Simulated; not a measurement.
# Calculated gradients around a point defect for Cs2S with oxygen replacing S

Defect: oxygen replacing S, neutral cell, 24 atoms; a supercell of Cs2S (space group Pnma) built from a COD entry, with all atoms left at the host's positions.

Space group Cm (No. 8); a = 17.1420, b = 10.7660, c = 13.4652 Å, β = 129.53°.

```
site  Wyckoff  site symmetry       x       y       z
 Cs1       2a              m  0.0248  0.0000  0.8252
 Cs2       2a              m  0.0248  0.5000  0.8252
 Cs3       4b              1  0.5504  0.2500  0.3252
 Cs5       2a              m  0.6996  0.0000  0.6748
 Cs6       2a              m  0.6996  0.5000  0.6748
 Cs7       4b              1  0.2252  0.2500  0.1748
 Cs9       2a              m  0.2628  0.5000  0.4257
Cs10       2a              m  0.7628  0.5000  0.4257
Cs11       4b              1  0.9130  0.2500  0.9257
Cs13       2a              m  0.8371  0.5000  0.0743
Cs14       2a              m  0.3370  0.5000  0.0743
Cs15       4b              1  0.4873  0.2500  0.5743
   O       2a              m  0.0531  0.5000  0.1121
 S18       2a              m  0.5531  0.5000  0.1121
 S19       4b              1  0.8091  0.2500  0.6121
 S21       2a              m  0.4409  0.0000  0.3879
 S22       2a              m  0.4410  0.5000  0.3879
 S23       4b              1  0.6970  0.2500  0.8879
```

One atom of each set is listed; the run and its k-mesh use a cell of 24 atoms with edges of 11.70, 13.47, 10.12 Å.

Computed with an electronic-structure code: DFT, PBE, plane waves and PAW, scalar-relativistic, 420 eV cutoff, Γ-centred 2×2×2 k-points, Fermi–Dirac smearing 0.01 eV.

C_Q = eQV_zz/h, which is 24.18 MHz for Q = 1 b and V_zz = 10²¹ V/m²; η = (V_xx − V_yy)/V_zz.

Moments used: Q(17O) = -25.58 mb; Q(133Cs) = -3.430 mb; Q(33S) = -69.40 mb.

Question: What gradients do the nuclei at and around the defect feel?

Answer: The run is not spin-polarised.

```
site  atoms alike  distance (Å)  V_zz (10²¹ V/m²)     η  C_Q (MHz)
   O            1          0.00              0.63  0.74     -0.391
 Cs9            1          3.38             -5.17  0.44      0.428
Cs13            1          3.40             -6.67  0.55      0.553
Cs11            2          3.41             -6.18  0.10      0.513
 Cs2            1          3.57              5.40  0.56     -0.448
 Cs7            2          3.67              3.66  0.87     -0.304
 Cs3            2          3.96              3.93  0.80     -0.326
 Cs6            1          5.10              4.11  0.71     -0.341
 S21            1          5.15             -0.97  0.78       1.63
 S22            1          5.15             -0.92  0.77       1.54
Cs14            1          5.21             -6.10  0.22      0.506
 S18            1          5.38             -0.91  0.88       1.52
 S19            2          5.85             -0.93  0.79       1.56
Cs15            2          6.51             -6.10  0.22      0.506
```

The nearest sites are listed, then the nearest (where missing) and the farthest of each element: 14 of 18 sites, with |V_zz| up to 6.09 on the others.

In the pure host the sites of Cs and S aren't cubic and carry a gradient already, which isn't given here, so their values aren't the defect's effect alone.

The impurity has 9 Cs at 3.38–3.96 Å.

The defect repeats with the cell of 24 atoms, so it feels its images. S18, S19 and Cs15 lie about as near to a second image as to the first, so V_zz and η there (zeros too) aren't those beside a lone defect. Without spin–orbit coupling (the program notes it for Cs) the gradients can shift by some per cent, and by up to a factor of two, as the program warns. The neighbours have not yet relaxed around the defect (largest force 0.47 eV/Å), and relaxing can change the values around it severalfold. Where η is near 1 the sign of V_zz means little.

The run took 87 s of wall time (87 s of CPU time) and 1.5 GiB at its peak, on 1 thread of Arm Neoverse V1 (aarch64; 8 cores open to the job, memory cap 3.0 GiB, no GPU), a shared host with a load of 0.4 a core.
